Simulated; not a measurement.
# CuO (P1): a series of runs

The runs below take CuO through elastic constants, band structure, single point, equation of state, with LDA, PBE+U, RPBE, PBE.

All numbers are computed with an electronic-structure code; they aren't measurements. Logs are shortened: lines on timing, memory, paths and dates and some standing lists are left out, and cuts for length are marked.

### 1 Starting point

The typed cell holds 2 atoms: a = 2.993 Å, b = 2.993 Å, c = 2.993 Å, α = 60.00°, β = 60.00°, γ = 60.00°.

The cell comes from a database or a generator and needn't be the stable form of this composition.

### 2 Elastic constants, LDA

Contents of input.yaml:

```yaml
crystal:
  lattice:
    - [0.0, 2.11656, 2.11656]
    - [2.11656, 0.0, 2.11656]
    - [2.11656, 2.11656, 0.0]
  atoms:
    - { symbol: Cu, position: [0.02949772, 0.02810087, 0.90802599] }
    - { symbol: O, position: [0.47050228, 0.47189913, 0.59197401] }
hamiltonian:
  xc: lda
  pseudopotentials: { kind: paw }
kpoints:
  mp_grid: { grid: [9, 9, 9] }
scf:
  occupations: { method: fermi_dirac, width: 0.05 }
output:
  forces: true
  stress: true
elastic:
  mode: relaxed_ion
  stencil: two_point
```

Potentials or basis: built-in PAW.

Command:

```
$ dft run input.yaml --threads 2 --pin off --max-ram 5632MiB --backend cpu --events-out ev --progress --plain --runs-dir out
```

The program printed:

```text
Warning: RAYON_NUM_THREADS=2 ignored (pool sized by the plan → 2); use --threads N
Engine: dft, aarch64-unknown-linux-gnu
Pseudopotentials: kind: paw
Pseudopotential: Cu, paw, valence charge 19, recommended cutoff 420 eV (normal), Cu.paw
Pseudopotential: O, paw, valence charge 6, recommended cutoff 420 eV (normal), O.paw
Functional definition: SPW92
  exchange = slater_x
  correlation = pw_c
Crystal: 2 atoms, lattice volume = 18.964 Å³
Basis set: ecut = 420 eV, 339 PW (Γ)
Bands: 17, of which v1, the nominal top of the filled ones, is band 13 counted from 1 (12 counted from 0)
Symmetry: 1 space group operations
Space group: P1 (ITA 1), of the structure as read, at distance tolerance 2.7e-5 Å
k-points: 365 of 729 (time reversal used)
Non-local potential: Cu, projectors of the file, l = 0: 3, l = 1: 2, l = 2: 3, l = 3: 1
Non-local potential: O, projectors of the file, l = 0: 2, l = 1: 2, l = 2: 1
PAW form: soft (Blöchl's): semilocal exchange-correlation on the pseudo side does not see the compensation charge
PAW frozen core: Cu, regenerated for the run's functional, and the local potential with it (the file was generated under x = pbe(κ = 0.804, μ = 0.2195149727645171), c = pbe(β = 0.06672455060314922))
PAW frozen core: O, regenerated for the run's functional, and the local potential with it (the file was generated under x = pbe(κ = 0.804, μ = 0.2195149727645171), c = pbe(β = 0.06672455060314922))
PAW one-centre angular grid: Cu, 590 points (default); XC on 64 Gauss nodes
PAW one-centre angular grid: O, 110 points (default); XC on 64 Gauss nodes
Initial density: superposition of atomic densities (neutral atoms: chi_scale 0, normalization atom), corrected by the library's trained network
Initial wavefunctions: pseudopotential atomic-orbital guess
Functional: x = slater, c = lda
SCF iter   1: F=—  HF=-7109.016522 eV  |F-HF|=—  |Δ(HF+E_count)|=         —  Δρ=2.40e-2  dr2=5.84e-2  ethr=1.77e-3  ⟨swp⟩=5.9  Hψ=27850  notcnv=0
preconditioner: auto → none  [metal: Δε(μ)=0.003 eV  Ē_g=14.806 eV  σ=0.050 eV  W_gap=0.02  n_scr=8 (ndim 8)  ℏωp=35.2 eV  f_vac=0.000  D(μ)=2.97/eV (n_scr^D=58)  sad-step TF]
SCF iter   2: F=—  HF=-7109.001581 eV  |F-HF|=—  |Δ(HF+E_count)|=   1.49e-2  Δρ=9.73e-3  dr2=1.47e-2  ethr=2.34e-4  ⟨swp⟩=2.0  Hψ=12329  notcnv=0
SCF iter   3: F=—  HF=-7108.997711 eV  |F-HF|=—  |Δ(HF+E_count)|=   3.87e-3  Δρ=2.69e-3  dr2=1.24e-3  ethr=5.87e-5  ⟨swp⟩=2.2  Hψ=8044  notcnv=0
SCF iter   4: F=—  HF=-7108.997361 eV  |F-HF|=—  |Δ(HF+E_count)|=   3.51e-4  Δρ=3.76e-4  dr2=1.76e-5  ethr=4.97e-6  ⟨swp⟩=1.5  Hψ=7109  notcnv=0
SCF iter   5: F=—  HF=-7108.997353 eV  |F-HF|=—  |Δ(HF+E_count)|=   7.33e-6  Δρ=3.87e-5  dr2=1.24e-7  ethr=7.04e-8  ⟨swp⟩=1.4  Hψ=7419  notcnv=0
SCF iter   6: F=—  HF=-7108.997355 eV  |F-HF|=—  |Δ(HF+E_count)|=   1.48e-6  Δρ=9.46e-6  dr2=4.32e-9  ethr=4.94e-10  ⟨swp⟩=2.2  Hψ=9479  notcnv=0
SCF iter   7: F=—  HF=-7108.997355 eV  |F-HF|=—  |Δ(HF+E_count)|=   3.67e-9  Δρ=1.27e-6  dr2=7.28e-11  ethr=1.73e-11  ⟨swp⟩=2.3  Hψ=10779  notcnv=0
SCF iter   8: F=—  HF=-7108.997355 eV  |F-HF|=—  |Δ(HF+E_count)|=  1.27e-11  Δρ=2.38e-7  dr2=2.33e-12  ethr=2.91e-13 (applied; sched 1.00e-12)  ⟨swp⟩=2.3  Hψ=10927  notcnv=0
SCF iter   9: F=-7108.997355 eV  HF=-7108.997355 eV  |F-HF|=9.09e-13  |Δ(HF+E_count)|=  3.64e-12  Δρ=2.66e-8  dr2=4.52e-14  ethr=1.00e-12  ⟨swp⟩=4.1  Hψ=21699  notcnv=0
SCF 1 converged in 9 iterations: F = -7108.997355 eV  dr2 = 4.52e-14
relax step   1: F+E_penalty+E_count = -7108.99735466 eV  Δ(F+E_penalty+E_count) = +0.000e0 eV  max|allowed force component| = 4.340e-1 eV/Å  Δτ_max = 0.0000 Å  (9 SCF iters, accepted)
Initial density: handed on by an earlier stage of this run
Initial wavefunctions: pseudopotential atomic-orbital guess (no wavefunctions were taken with the density)
SCF iter   1: F=—  HF=-7110.287857 eV  |F-HF|=—  |Δ(HF+E_count)|=         —  Δρ=1.65e-1  dr2=2.31e0  ethr=3.10e-3  ⟨swp⟩=5.5  Hψ=27370  notcnv=0
preconditioner: auto → none  [metal: Δε(μ)=0.001 eV  Ē_g=14.726 eV  σ=0.050 eV  W_gap=0.00  n_scr=8 (ndim 8)  ℏωp=35.2 eV  f_vac=0.000  D(μ)=2.49/eV (n_scr^D=26)]
SCF iter   2: F=—  HF=-7109.131042 eV  |F-HF|=—  |Δ(HF+E_count)|=    1.16e0  Δρ=6.65e-2  dr2=2.70e-1  ethr=3.10e-3  ⟨swp⟩=2.5  Hψ=14520  notcnv=0
SCF iter   3: F=—  HF=-7109.010399 eV  |F-HF|=—  |Δ(HF+E_count)|=   1.21e-1  Δρ=9.36e-3  dr2=4.80e-3  ethr=1.08e-3  ⟨swp⟩=2.9  Hψ=12087  notcnv=0
SCF iter   4: F=—  HF=-7109.012509 eV  |F-HF|=—  |Δ(HF+E_count)|=   2.11e-3  Δρ=3.35e-3  dr2=8.79e-4  ethr=1.92e-5  ⟨swp⟩=2.0  Hψ=12400  notcnv=0
SCF iter   5: F=—  HF=-7109.012671 eV  |F-HF|=—  |Δ(HF+E_count)|=   1.62e-4  Δρ=1.11e-3  dr2=1.04e-4  ethr=3.52e-6  ⟨swp⟩=2.9  Hψ=11446  notcnv=0
SCF iter   6: F=—  HF=-7109.012688 eV  |F-HF|=—  |Δ(HF+E_count)|=   1.67e-5  Δρ=2.26e-4  dr2=4.95e-6  ethr=4.15e-7  ⟨swp⟩=2.9  Hψ=11275  notcnv=0
SCF iter   7: F=—  HF=-7109.012698 eV  |F-HF|=—  |Δ(HF+E_count)|=   1.02e-5  Δρ=2.77e-5  dr2=5.70e-8  ethr=1.98e-8  ⟨swp⟩=2.1  Hψ=10563  notcnv=0
SCF iter   8: F=—  HF=-7109.012699 eV  |F-HF|=—  |Δ(HF+E_count)|=   1.11e-6  Δρ=3.44e-6  dr2=5.73e-10  ethr=2.28e-10  ⟨swp⟩=2.0  Hψ=10691  notcnv=0
SCF iter   9: F=—  HF=-7109.012699 eV  |F-HF|=—  |Δ(HF+E_count)|=  3.27e-10  Δρ=5.79e-7  dr2=1.18e-11  ethr=2.29e-12  ⟨swp⟩=2.3  Hψ=10884  notcnv=0
SCF iter  10: F=—  HF=-7109.012699 eV  |F-HF|=—  |Δ(HF+E_count)|=  1.82e-12  Δρ=8.54e-8  dr2=3.34e-13  ethr=4.70e-14 (applied; sched 1.00e-12)  ⟨swp⟩=1.0  Hψ=6216  notcnv=0
[... 395 lines left out ...]
  E_xc         = -159.597626
  E_vxc        = -206.156388  (∫ρ·V_xc dr)
  E_paw        = -1741.730025  (= ΣΔE_a)
  E_vpaw       = -491.447306  (= ΣTr[D̂ρ^β])
  E_aug_tail   = 0.002514  (compensation charges beyond the density's cutoff)
  E_ewald      = -3518.423424
  E_core_change = 0.546582  (= ΣΔE_core)
  E_smearing   = -0.008796  (= −TS)
  E_closure    = 0.000000  (closes the sum)
  Σ components = -7109.325599   (vs F -7109.325599, Δ=0.00e0)
--- Forces (eV/Å), atoms counted from 1 ---
  atom   1  Cu    -0.00000033     0.00000009    -0.00000059
  atom   2  O      0.00000033    -0.00000009     0.00000059
  max |Σ_I F_I| component: 6.91e-11 eV/Å
--- Stress (GPa, compression-positive) ---
      -15.063310      -0.000004      -0.000004
       -0.000004     -15.063310      -0.000004
       -0.000004      -0.000004     -15.063310
  P = ⅓ Tr σ = -15.0633 GPa (-150.633 kbar)
--- Band table (eV; the first three rows and the last of 365) ---
  k-point 0: bands = ["-98.5551", "-56.3751", "-56.3751", "-56.3751", "-6.5929", "10.2679", "10.2679", "10.2679", "10.3507", "10.3507", "10.3507", "10.4763", "10.4763", "14.1067", "30.7587", "31.2760", "31.2760"]
  k-point 1: bands = ["-98.5551", "-56.3770", "-56.3754", "-56.3754", "-6.4563", "9.1648", "9.4564", "9.4564", "10.3599", "10.3599", "10.6320", "11.3859", "11.3859", "14.9702", "27.9849", "30.5875", "30.5875"]
  k-point 2: bands = ["-98.5547", "-56.3819", "-56.3761", "-56.3761", "-6.0877", "7.5454", "8.6593", "8.6593", "10.5360", "10.5360", "10.8342", "12.2930", "12.2930", "16.5025", "25.1833", "28.8481", "28.8481"]
  k-point 364: bands = ["-98.5539", "-56.3908", "-56.3788", "-56.3778", "-5.2005", "5.3549", "7.6838", "7.7794", "10.8644", "10.8945", "11.3042", "12.9551", "13.3576", "19.0400", "21.9445", "25.3226", "26.5033"]
--- Elastic constants: 6 strain directions × 2 members + reference (group order 1) ---
  dense FFT box of the reference and of every strained cell: 24×24×24
  strains applied: 11, 22, 33, 23, 13, 12; error gains: componentwise 1.00 (the most a stress slope's error grows in a printed constant), spectral 1.00 (1 for all six strains in a standard setting)
  reference relaxed by the batch: 7 steps; max|allowed force component| 4.34e-1 eV/Å at the deck's positions, 5.91e-7 at the last accepted step, 5.91e-7 by the solve of record
  largest displacement 2.2e-1 Å; the constants are those of the deck's cell at these positions:
  atoms:
    - { symbol: Cu, position: [4.106001839993388e-9, 2.4549481526875816e-8, 0.9999999913275976] }
    - { symbol: O, position: [0.49999999589399813, 0.49999997545051855, 0.500000008672402] }
  C = ∂σ_k/∂η_j (tension-positive GPa; Voigt order 11 22 33 23 13 12):
       167.417    149.398    149.398     -0.000     -0.000     -0.000
       149.398    167.417    149.398     -0.000     -0.000     -0.000
       149.398    149.398    167.417     -0.000     -0.000     -0.000
        -0.000     -0.000     -0.000     56.865     -0.000     -0.000
        -0.000     -0.000     -0.000     -0.000     56.865     -0.000
        -0.000     -0.000     -0.000     -0.000     -0.000     56.865
  reference stress σ⁰ (GPa):     15.063     15.063     15.063      0.000      0.000      0.000
  C* (energy form; C + prestress term) asymmetry max|C*_kj − C*_jk| = 1.148e-6 GPa — a small one proves nothing (zero by symmetry where the batch's group is 432, −43m or m−3m); a large one is finite-difference/SCF noise where every solve meets its electron count
  moduli (Voigt/Reuss/Hill, GPa): K = 155.40/155.40/155.40   G = 37.72/18.20/27.96   E = 79.14   ν = 0.415
  mechanically stable: yes (min eigenvalue of sym C = 18.02 GPa)
  strain η (Voigt 11):  stress-route row diagonal C_11 = 167.42 GPa, energy-path curvature d²(F+E_count+ΔE)/dδ²/Ω₀ = 171.41 GPa
         δ    σ_11 (GPa)             F (eV)   n_scf  n_hpsi   n_pw
    -2.000e-3      14.7223       -7109.3290902       6   75230    380   relax 1 steps, max|allowed force component| 5.93e-7 eV/Å
     2.000e-3      15.3920       -7109.3220112       6   75231    380   relax 1 steps, max|allowed force component| 5.89e-7 eV/Å
  strain η (Voigt 22):  stress-route row diagonal C_22 = 167.42 GPa, energy-path curvature d²(F+E_count+ΔE)/dδ²/Ω₀ = 171.41 GPa
         δ    σ_22 (GPa)             F (eV)   n_scf  n_hpsi   n_pw
    -2.000e-3      14.7223       -7109.3290902       6   75219    380   relax 1 steps, max|allowed force component| 5.93e-7 eV/Å
     2.000e-3      15.3920       -7109.3220112       6   75233    380   relax 1 steps, max|allowed force component| 5.89e-7 eV/Å
  strain η (Voigt 33):  stress-route row diagonal C_33 = 167.42 GPa, energy-path curvature d²(F+E_count+ΔE)/dδ²/Ω₀ = 171.41 GPa
         δ    σ_33 (GPa)             F (eV)   n_scf  n_hpsi   n_pw
    -2.000e-3      14.7223       -7109.3290902       6   75275    380   relax 1 steps, max|allowed force component| 6.05e-7 eV/Å
     2.000e-3      15.3920       -7109.3220112       6   75256    380   relax 1 steps, max|allowed force component| 5.77e-7 eV/Å
  strain η (Voigt 23):  stress-route row diagonal C_44 = 56.87 GPa, energy-path curvature d²(F+E_count+ΔE)/dδ²/Ω₀ = 51.29 GPa
         δ    σ_23 (GPa)             F (eV)   n_scf  n_hpsi   n_pw
    -2.000e-3      -0.1137       -7109.3255713       6   75247    380   relax 1 steps, max|allowed force component| 5.91e-7 eV/Å
     2.000e-3       0.1137       -7109.3255713       6   79349    380   relax 1 steps, max|allowed force component| 5.91e-7 eV/Å
  strain η (Voigt 13):  stress-route row diagonal C_55 = 56.87 GPa, energy-path curvature d²(F+E_count+ΔE)/dδ²/Ω₀ = 51.29 GPa
         δ    σ_13 (GPa)             F (eV)   n_scf  n_hpsi   n_pw
    -2.000e-3      -0.1137       -7109.3255713       6   79286    380   relax 1 steps, max|allowed force component| 5.90e-7 eV/Å
     2.000e-3       0.1137       -7109.3255713       6   75264    380   relax 1 steps, max|allowed force component| 5.91e-7 eV/Å
  strain η (Voigt 12):  stress-route row diagonal C_66 = 56.87 GPa, energy-path curvature d²(F+E_count+ΔE)/dδ²/Ω₀ = 51.29 GPa
         δ    σ_12 (GPa)             F (eV)   n_scf  n_hpsi   n_pw
    -2.000e-3      -0.1137       -7109.3255713       6   76137    380   relax 1 steps, max|allowed force component| 5.91e-7 eV/Å
     2.000e-3       0.1137       -7109.3255713       6   75919    380   relax 1 steps, max|allowed force component| 5.91e-7 eV/Å
```

It took 3.1 min on 2 threads of Arm Neoverse V1, shared host; peak memory 0.47 GiB.

What came out:

* Free energy: -7109.3256 eV
* Pressure: -15.1 GPa
* Band gap on the k mesh: none (metal or under the smearing width)
* Elastic constants C11, C12, C44: 167, 149, 57 GPa
* Voigt bulk modulus: 155 GPa

Elastic tensor in Voigt notation (GPa, in the Cartesian axes of the cell as first typed):
```
167 149 149   0   0   0
149 167 149   0   0   0
149 149 167   0   0   0
  0   0   0  57   0   0
  0   0   0   0  57   0
  0   0   0   0   0  57
```

Caveat: the cell is more than 3 GPa from zero pressure, which shifts response properties; elastic constants of metals need much finer meshes, so these are rough; so large a pressure means that the cell lies far from this level's equilibrium, or that cutoff or potentials fall short; the pressure holds a Pulay correction of +1.1 GPa for the finite cutoff; an odd number of electrons without spin polarisation forces a metal; a magnetic or distorted state may lie lower; the run has no spin polarisation; semilocal functionals often make such compounds metallic where correlation or magnetic order opens a gap, which also shifts bond lengths; the PAW data sets come from PBE, with cores solved anew for the run's functional, which leaves a small shift of forces and pressure. With open d or f shells a metallic result of LDA can be an artefact of self-interaction; +U or a hybrid may open a gap.

### 3 Band structure, PBE+U

Contents of input.yaml:

```yaml
crystal:
  lattice:
    - [0.0, 2.11656, 2.11656]
    - [2.11656, 0.0, 2.11656]
    - [2.11656, 2.11656, 0.0]
  atoms:
    - { symbol: Cu, position: [0.02949772, 0.02810087, 0.90802599] }
    - { symbol: O, position: [0.47050228, 0.47189913, 0.59197401] }
hamiltonian:
  xc: pbe
  pseudopotentials: { kind: paw }
  hubbard: { sites: [{ species: Cu, l: d, u_eff: 5.3 }] }
kpoints:
  mp_grid: { grid: [11, 11, 11] }
  band_path:
    path:
      - [[0.0, 0.0, 0.0], [0.5, 0.0, 0.5], [0.5, 0.25, 0.75], [0.375, 0.375, 0.75], [0.0, 0.0, 0.0], [0.5, 0.5, 0.5], [0.625, 0.25, 0.625], [0.5, 0.25, 0.75], [0.5, 0.5, 0.5], [0.375, 0.375, 0.75]]
      - [[0.625, 0.25, 0.625], [0.5, 0.0, 0.5]]
    npoints: 14
scf:
  occupations: { method: fermi_dirac, width: 0.05 }
  n_extra_bands: 6
output:
  forces: true
  stress: true
  eigenvalues: true
  fatbands: false
  write_density: true
  write_potential: true
  elf: true
  volumetric_format: npy
```

Potentials or basis: built-in PAW.

Command:

```
$ dft run input.yaml --threads 2 --pin off --max-ram 5632MiB --backend cpu --events-out ev --progress --plain --runs-dir out
```

It took 23 s on 2 threads of Arm Neoverse V1, shared host; peak memory 0.58 GiB.

Results (log left out):

```
Free energy            : -7189.2786 eV
Pressure               : 21.3 GPa
Largest force          : 1.267 eV/Å
Band gap on the k mesh : none (metal or under the smearing width)
```

Forces on the atoms (eV/Å):
```
Cu   0.824  0.764 -0.586
O   -0.824 -0.764  0.586
```

Stress tensor (GPa, compression positive):
```
22.82 -5.01  4.25
-5.01 21.94  4.05
 4.25  4.05 19.10
```

Levels at the corners of the path, in eV from the Fermi level:
| point | band 11 | band 12 | band 13 | band 14 | band 15 | band 16 |
| --- | --- | --- | --- | --- | --- | --- |
| Γ | -0.49 | -0.19 | -0.16 | 2.25 | 17.77 | 19.03 |
| X | -2.33 | -1.50 | -1.46 | 6.24 | 11.83 | 12.21 |
| W | -2.30 | -2.05 | -0.48 | 8.20 | 11.62 | 11.70 |
| K | -2.36 | -1.27 | -0.36 | 7.83 | 11.01 | 11.65 |
| Γ | -0.49 | -0.19 | -0.16 | 2.25 | 17.77 | 19.03 |
| L | -2.29 | -0.22 | 0.52 | 7.31 | 9.96 | 15.63 |
| U | -2.44 | -1.93 | -0.27 | 7.70 | 11.32 | 11.73 |
| W | -2.30 | -2.05 | -0.48 | 8.20 | 11.62 | 11.70 |
| L | -2.29 | -0.22 | 0.52 | 7.31 | 9.96 | 15.63 |
| K | -2.36 | -1.27 | -0.36 | 7.83 | 11.01 | 11.65 |
| U | -2.44 | -1.93 | -0.27 | 7.70 | 11.32 | 11.73 |
| X | -2.33 | -1.50 | -1.46 | 6.24 | 11.83 | 12.21 |

Eigenvalues of the final occupation matrices:
```csv
site,spin,trace,eigenvalues
site 1,1,4.77,0.90 0.90 0.99 0.99 0.99
```

Caveat: the pressure holds a Pulay correction of +0.8 GPa for the finite cutoff; an odd number of electrons without spin polarisation forces a metal; a magnetic or distorted state may lie lower; the run has no spin polarisation; U without spin polarisation on a metal has little footing.

### 4 Single point, RPBE, 8.91 Å³/atom (volume scaled by 0.94)

Contents of input.yaml:

```yaml
crystal:
  lattice:
    - [0.0, 2.0733527743, 2.0733527743]
    - [2.0733527743, 0.0, 2.0733527743]
    - [2.0733527743, 2.0733527743, 0.0]
  atoms:
    - { symbol: Cu, position: [0.02949772, 0.02810087, 0.90802599] }
    - { symbol: O, position: [0.47050228, 0.47189913, 0.59197401] }
hamiltonian:
  xc: rpbe
  pseudopotentials: { kind: paw }
kpoints:
  mp_grid: { grid: [11, 11, 11] }
scf:
  occupations: { method: fermi_dirac, width: 0.05 }
output:
  forces: true
  stress: true
  eigenvalues: true
```

Command:

```
$ dft run input.yaml --threads 2 --pin off --max-ram 5632MiB --backend cpu --events-out ev --progress --plain --runs-dir out
```

It took 9.5 s on 2 threads of Arm Neoverse V1, shared host; peak memory 0.5 GiB.

It converged, with:

```yaml
Free_energy: -7197.1682 eV
Pressure: 41.4 GPa
Largest_force: 1.533 eV/Å
Band_gap_on_the_k_mesh: none (metal or under the smearing width)
```

Caveat: the pressure holds a Pulay correction of +0.7 GPa for the finite cutoff; an odd number of electrons without spin polarisation forces a metal; a magnetic or distorted state may lie lower; the run has no spin polarisation; semilocal functionals often make such compounds metallic where correlation or magnetic order opens a gap, which also shifts bond lengths; the PAW data sets come from PBE, with cores solved anew for the run's functional, which leaves a small shift of forces and pressure.

### 5 Single point, RPBE, 9.10 Å³/atom (volume scaled by 0.96)

Edit input.yaml of step 4 so:

```diff
@@ -2,5 +2,5 @@
   lattice:
-    - [0.0, 2.0733527743, 2.0733527743]
-    - [2.0733527743, 0.0, 2.0733527743]
-    - [2.0733527743, 2.0733527743, 0.0]
+    - [0.0, 2.0879543312, 2.0879543312]
+    - [2.0879543312, 0.0, 2.0879543312]
+    - [2.0879543312, 2.0879543312, 0.0]
   atoms:
@@ -19 +19,5 @@
   eigenvalues: true
+  write_density: true
+  write_potential: true
+  elf: true
+  volumetric_format: npy
```

Command:

```
$ dft run input.yaml --threads 2 --pin off --max-ram 5632MiB --backend cpu --events-out ev --progress --plain --runs-dir out
```

Run time: 14 s. Hardware: 2 threads of Arm Neoverse V1, shared host; peak memory 0.51 GiB.

The run converged. Its results:

```yaml
Free_energy: -7197.2587 eV
Pressure: 35.1 GPa
Largest_force: 1.354 eV/Å
Band_gap_on_the_k_mesh: none (metal or under the smearing width)
```

Caveat: the pressure holds a Pulay correction of +0.7 GPa for the finite cutoff; an odd number of electrons without spin polarisation forces a metal; a magnetic or distorted state may lie lower; the run has no spin polarisation; semilocal functionals often make such compounds metallic where correlation or magnetic order opens a gap, which also shifts bond lengths; the PAW data sets come from PBE, with cores solved anew for the run's functional, which leaves a small shift of forces and pressure.

### 6 Single point, RPBE, 9.29 Å³/atom (volume scaled by 0.98)

Contents of input.yaml:

```yaml
crystal:
  lattice:
    - [0.0, 2.1023544713, 2.1023544713]
    - [2.1023544713, 0.0, 2.1023544713]
    - [2.1023544713, 2.1023544713, 0.0]
  atoms:
    - { symbol: Cu, position: [0.02949772, 0.02810087, 0.90802599] }
    - { symbol: O, position: [0.47050228, 0.47189913, 0.59197401] }
hamiltonian:
  xc: rpbe
  pseudopotentials: { kind: paw }
kpoints:
  mp_grid: { grid: [11, 11, 11] }
scf:
  occupations: { method: fermi_dirac, width: 0.05 }
output:
  forces: true
  stress: true
  eigenvalues: true
```

Potentials or basis: built-in PAW.

Command:

```
$ dft run input.yaml --threads 2 --pin off --max-ram 5632MiB --backend cpu --events-out ev --progress --plain --runs-dir out
```

Wall time 9.6 s (2 threads of Arm Neoverse V1, shared host); peak memory 0.51 GiB.

The run converged. Its results:

```
Free energy            : -7197.3351 eV
Pressure               : 29.5 GPa
Largest force          : 1.189 eV/Å
Band gap on the k mesh : none (metal or under the smearing width)
```

Caveat: the pressure holds a Pulay correction of +0.7 GPa for the finite cutoff; an odd number of electrons without spin polarisation forces a metal; a magnetic or distorted state may lie lower; the run has no spin polarisation; semilocal functionals often make such compounds metallic where correlation or magnetic order opens a gap, which also shifts bond lengths; the PAW data sets come from PBE, with cores solved anew for the run's functional, which leaves a small shift of forces and pressure.

(Part 1 of 2 ends here.)
